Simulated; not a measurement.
The calculation used DFT PBE, scalar-relativistic, plane waves, PAW, and for the lanthanide a 4f-in-core norm-conserving potential. All cells share a 690 eV cutoff and Γ-centred k meshes spaced about 0.3 Å⁻¹ or finer (0.25 for metals, 2π included). No spin polarisation.

Relaxed structures of TmPt2, with energies over the first row. Coordination counts all near atoms (those within 1.25 times the shortest distance at each site; a plus sign parts nearer from farther groups).

| # | form | sites | V (Å³/atom) | coordination | ΔE (meV/atom) |
| --- | --- | --- | --- | --- | --- |
| 1 | cubic Laves (C15) type, Fd-3m | Tm 8b; Pt 16c | 18.6 | Tm 16, Pt 6+6 | 0 |
| 2 | P6/mmm | Tm 1a; Pt 2d | 20.3 | Tm 12+2, Pt 3+6 | 152 |

A further structure, relaxed alike:

```cif
data_structure
_symmetry_space_group_name_H-M 'I4/mmm'
_symmetry_Int_Tables_number 139
_cell_length_a 3.5408
_cell_length_b 3.5408
_cell_length_c 9.0194
_cell_angle_alpha 90.000
_cell_angle_beta 90.000
_cell_angle_gamma 90.000
_cell_volume 113.08
loop_
_atom_site_label
_atom_site_type_symbol
_atom_site_symmetry_multiplicity
_atom_site_Wyckoff_symbol
_atom_site_fract_x
_atom_site_fract_y
_atom_site_fract_z
_atom_site_occupancy
Tm1 Tm 2 b 0.50000 0.50000 0.00000 1
Pt1 Pt 4 e 0.00000 0.00000 0.16428 1
```

Question: Place it among the others.

Answer: It is the highest, 190 meV/atom above row 1, with space group I4/mmm (No. 139) and 18.8 Å³/atom; it is of the MoSi2 (C11b) type. Counting all near atoms, this cell has Tm 10+4, Pt 10+4 and row 1 has Tm 16, Pt 6+6. Tm is surrounded by 10 Pt at 2.91–3.03 Å and 4 Tm at 3.54 Å; around Pt lie 5 Tm at 2.91–3.03 Å, 5 Pt at 2.94–2.96 Å and 4 Pt at 3.54 Å.

Spin–orbit coupling, which can matter for Pt, is left out. Row 1 has imaginary phonons (to 51i cm⁻¹ on its k mesh, which matters in a metal), so it may be a saddle point. Other cells relaxed within their symmetry can be saddle points. Row 1 has the structure into which a cell as deposited in COD relaxes.

The lanthanide is trivalent by construction, without f bands, f moments or other valences.

Wall times, where recorded: PBE cell relaxation (5 runs, 3 to 6 atoms), 66 s to 2.3 min each on one thread; PBE phonon run, 14 min on 3 threads. They ran on Arm Neoverse V2. Launch command of the longest: `dft run input.yaml --threads 3 --pin off --max-ram 8448MiB --backend cpu --events-out ev --progress --plain --runs-dir out`. Each time covers all that its run computed. The hosts were shared with other jobs. The program was a development build.
